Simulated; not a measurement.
# BaVO$_{3}$: do energies and stresses tell the same story?

Level of theory: DFT r2SCAN, scalar-relativistic, plane waves, PAW.

Settings: cutoff 500 eV, Γ-centred mesh 10×10×10 on the computed 5-atom cell, Gaussian smearing of 0.10 eV; collinear spin from starting moments 0 0.96 0 0 0 μB.

Relaxed cell: Pm-3m, a = 3.936 Å, b = 3.936 Å, c = 3.936 Å, α = 90.00°, β = 90.00°, γ = 90.00°, 5 atoms in the primitive cell. Whether it is the stable form of this composition wasn't checked.

Energies at zero smearing and pressures from the stress tensor, at volumes with shape and atoms relaxed:
```json
{"V (Å³/atom)": "11.460", "E − E(first) (meV/atom)": "0.00", "P (GPa)": "13.22"}
{"V (Å³/atom)": "11.826", "E − E(first) (meV/atom)": "-21.76", "P (GPa)": "6.07"}
{"V (Å³/atom)": "12.191", "E − E(first) (meV/atom)": "-28.47", "P (GPa)": "0.01"}
{"V (Å³/atom)": "12.557", "E − E(first) (meV/atom)": "-22.43", "P (GPa)": "-5.13"}
{"V (Å³/atom)": "12.923", "E − E(first) (meV/atom)": "-5.60", "P (GPa)": "-9.47"}
```

**Question.** Check P = −dE/dV between neighbouring volumes, and get the bulk modulus from the pressures alone.

**Answer.** With 1 eV/Å³ = 160.2 GPa:
```csv
middle V (Å³/atom),−ΔE/ΔV (GPa),mean P (GPa)
11.643,9.533,9.643
12.009,2.938,3.036
12.374,-2.645,-2.560
12.740,-7.373,-7.296
```

The two differ by 0.11 GPa at most. The mean of two end pressures misses the average over a step by about ΔV² P″/12, up to 0.10 GPa here; with that taken off 0.02 GPa remains. Around V = 12.191 Å³/atom, the two neighbours give B = −V ΔP/ΔV = 12.191 × 11.19 / 0.731 = 186.5 GPa, against B0 = 185.7 GPa from the Birch–Murnaghan fit of the energies.

The state reached may not be the lowest one. Spin-orbit coupling is left out, which matters for the bands of heavy elements. The cell holds one magnetic atom, so it can only be ferromagnetic; an antiferromagnetic order may lie lower.

Only this magnetic start was tried.

Symmetry holds off the tilts and polar distortions that many cubic perovskites undergo.

Cost: 6 runs of about 6.2 core-minutes in all, on Arm Neoverse V2 (shared hosts).